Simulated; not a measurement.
# TePd under changes of volume

One of the cells (21.171 Å³/atom); the others are scaled copies at fixed shape and fractional positions:

```
Te Pd
1.0
     4.15210    0.00000    0.00000
    -2.07605    3.59582    0.00000
     0.00000    0.00000    5.67190
Te Pd
2 2
Cartesian
  2.0761 1.1986 4.2539
  0.0000 2.3972 1.4180
  0.0000 0.0000 2.8359
  0.0000 0.0000 0.0000
```

* Program: an electronic-structure code
* Functional: LDA
* Potentials or basis: built-in PAW
* Cutoff: 420 eV (not typed: the program's choice for these potentials)
* k mesh: 7 × 7 × 5
* Occupations: fermi-dirac, width 0.05 eV
* Spin: no spin polarisation

```csv
volume (Å³/atom),energy over the lowest point (meV/atom),pressure (GPa)
19.900,8.13,4.4
20.324,0.40,1.5
20.747,0.00,-1.1
21.171,?,?
21.594,17.90,-5.4
22.018,34.74,-7.2
22.441,56.01,-8.8
```

What does the run at 21.171 Å³/atom give?

Energy over the lowest point 6.09 meV/atom; pressure -3.4 GPa.

Worked out: A Birch-Murnaghan fit of order 3 (a polynomial in V^(-2/3)) to the other rows has its minimum at 20.56 Å³/atom with B0 = V·E''(V) = 126 GPa and B' = 5.1 at fixed shape and positions, which overstates the stiffness. It gives 6.10 meV/atom at 21.171 Å³/atom, against the run's 6.09, and -dE/dV = -3.4 GPa, against -3.4.

Energies are extrapolated to zero smearing.

Caveats: the PAW data sets come from PBE, with cores solved anew for the run's functional, which leaves a small shift of forces and pressure.

Cost: 7 timed runs behind this (LDA single point; inputs of 4 atoms) took 3.8 to 5.6 s of wall time each (median 5.1 s), on one thread of Intel Xeon at 2.3 GHz. Launch command: `dft run input.yaml --threads 1 --pin off --max-ram 3584MiB --backend cpu --events-out ev --progress --plain --runs-dir out`. The hosts were shared, and the program was a development build.
